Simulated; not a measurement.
Computed with an electronic-structure code, DFT PBE, scalar-relativistic, plane waves, PAW. All cells share a 420 eV cutoff and Γ-centred k meshes spaced at most 0.3 Å⁻¹ (0.19 for metals, 2π included).

Temperature and zero-point effects are left out. Only the structures computed here compete, so a lower one can exist. For metals, differences of a few meV/atom aren't resolved. No run is spin-polarised.

3 distinct structures were compared, and 2 of them are shown here.

Problem. Order these relaxed structures of ScGe by energy, lowest first, with the energy over the lowest of them.
A.

```cif
data_structure
_symmetry_space_group_name_H-M 'Cmcm'
_symmetry_Int_Tables_number 63
_cell_length_a 4.0321
_cell_length_b 10.1284
_cell_length_c 3.7822
_cell_angle_alpha 90.000
_cell_angle_beta 90.000
_cell_angle_gamma 90.000
_cell_volume 154.46
loop_
_atom_site_label
_atom_site_type_symbol
_atom_site_symmetry_multiplicity
_atom_site_Wyckoff_symbol
_atom_site_fract_x
_atom_site_fract_y
_atom_site_fract_z
_atom_site_occupancy
Sc1 Sc 4 c 0.00000 0.13606 0.75000 1
Ge1 Ge 4 c 0.00000 0.40963 0.75000 1
```

B.

```cif
data_structure
_symmetry_space_group_name_H-M 'P6_3/mmc'
_symmetry_Int_Tables_number 194
_cell_length_a 3.5705
_cell_length_b 3.5705
_cell_length_c 7.6309
_cell_angle_alpha 90.000
_cell_angle_beta 90.000
_cell_angle_gamma 120.000
_cell_volume 84.25
loop_
_atom_site_label
_atom_site_type_symbol
_atom_site_symmetry_multiplicity
_atom_site_Wyckoff_symbol
_atom_site_fract_x
_atom_site_fract_y
_atom_site_fract_z
_atom_site_occupancy
Sc1 Sc 2 a 0.00000 0.00000 0.00000 1
Ge1 Ge 2 c 0.33333 0.66667 0.25000 1
```

Solution. A (0 meV/atom), B (277 meV/atom).

Time and hardware: 5 of the runs behind this (PBE cell relaxation; inputs of 2 to 4 atoms) took 20 s to 3.1 min of wall time each (median 32 s), on 1 to 4 threads of Intel Xeon 6975P-C (Granite Rapids) or Intel Xeon Platinum 8488C (Sapphire Rapids), where recorded. Launch command of the longest: `dft run input.yaml --threads 1 --pin off --max-ram 2560MiB --backend cpu --events-out ev --progress --plain --runs-dir out`. Some hosts were shared, so the times are rough. The program was a development build.
